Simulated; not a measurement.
Rigid (110) slab of Si2Mo, space group I4/mmm (No. 139):

```
CELL_PARAMETERS angstrom
4.51144 0.00000 0.00000
-2.25572 3.91069 0.00000
0.00000 0.00000 23.76716
ATOMIC_POSITIONS crystal
Si 0.16494 0.32988 0.35764
Si 0.83506 0.67012 0.35764
Mo 0.50000 0.00000 0.35764
Si 0.66494 0.32988 0.45255
Si 0.33506 0.67012 0.45255
Mo 0.00000 0.00000 0.45255
Si 0.16476 0.32952 0.54836
Si 0.83524 0.67048 0.54836
Mo 0.50000 0.00000 0.54639
Si 0.66263 0.32526 0.64232
Si 0.33737 0.67474 0.64232
Mo 0.00000 0.00000 0.63828
```

Level of theory: DFT PBEsol, scalar-relativistic, plane waves, PAW. Cutoff 420 eV; k points 9×9×1 on the computed 13-atom cell (Γ-centred); Gaussian smearing, width 0.10 eV; no spin polarisation. The cell repeats along c with a dipole correction in the vacuum.

An adatom of S is held over the places (i/4, j/4) of the 1×1 surface cell, counted from the highest atom (Si), and only its height relaxes; one adatom per 17.6 Å². This grid misses the threefold hollows of the hexagonal cell, which often bind best.

(1) What is the energy landscape, counted from the lowest point of this grid?

## Answers

(1) Energies in eV:

| i | j=0 | j=1 | j=2 | j=3 |
| --- | --- | --- | --- | --- |
| 0 | 1.29 | 0.54 | 0.49 | 0.00 |
| 1 | 0.39 | 0.54 | 1.21 | 1.11 |
| 2 | 0.92 | 0.93 | 0.49 | 1.11 |
| 3 | 0.39 | 0.93 | 0.66 | 0.00 |

Heights over the highest slab atom in Å:

```csv
i,j=0,j=1,j=2,j=3
0,2.05,1.80,1.84,1.79
1,1.79,1.80,2.07,2.09
2,1.87,1.95,1.84,2.09
3,1.79,1.95,1.96,1.79
```

Wall-clock times, where recorded: PBEsol relaxation (11 runs, 12 to 13 atoms), 60 s to 2.5 min each on 2 threads of AMD EPYC 9R45 (Zen 5); PBEsol cell relaxation (3 atoms), 3.2 min on one thread of Arm Neoverse N1. The times give a sense of scale, and aren't a controlled comparison. The hosts were shared with other jobs. The program was a development build.
